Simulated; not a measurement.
Crystal: BaAs2Rh2.

```xyz
5
Lattice="-2.0306 2.0306 6.5302 2.0306 -2.0306 6.5302 2.0306 2.0306 -6.5302" Properties=species:S:1:pos:R:3 pbc="T T T"
Ba    0.0000    0.0000    0.0000
Rh    2.0306    0.0000    3.2651
Rh    0.0000    2.0306    3.2651
As    0.0000    0.0000    8.4270
As    0.0000    0.0000    4.6333
```

The cell is a database's computed one.

Base run:

| Property | Result |
| --- | --- |
| Program | unnamed code |
| Functional | r2SCAN |
| Potentials or basis | built-in PAW |
| Cutoff | 500 eV (not typed: the program's choice for these potentials) |
| k mesh | 9 × 9 × 9 |
| Occupations | fermi-dirac, width 0.05 eV |
| Spin | no spin polarisation |

Its results: band gap on the k mesh none (metal or under the smearing width); pressure -0.6 GPa; largest force 0.012 eV/Å.

Question: The run is repeated on the same cell with these changes: functional from r2SCAN to PBEsol; cutoff from 500 eV (not typed: the program's choice for these potentials) to 420 eV (not typed: the program's choice for these potentials). What comes out?

Answer: Band gap on the k mesh none (metal or under the smearing width); pressure -3.2 GPa; largest force 0.033 eV/Å.

Caveats: spin-orbit coupling is left out, which moves the levels of the heavy elements; the PAW data sets come from PBE, with cores solved anew for the run's functional, which leaves a small shift of forces and pressure.

Wall time of the runs with 5 atoms in the input: PBEsol band structure, 25 s; r2SCAN band structure, 45 s. They ran on 2 threads of Arm Neoverse V2. Launch command: `dft run input.yaml --threads 2 --pin off --max-ram 5632MiB --backend cpu --events-out ev --progress --plain --runs-dir out`. This isn't a like-for-like benchmark. The hosts were shared with other jobs. The program was a development build.
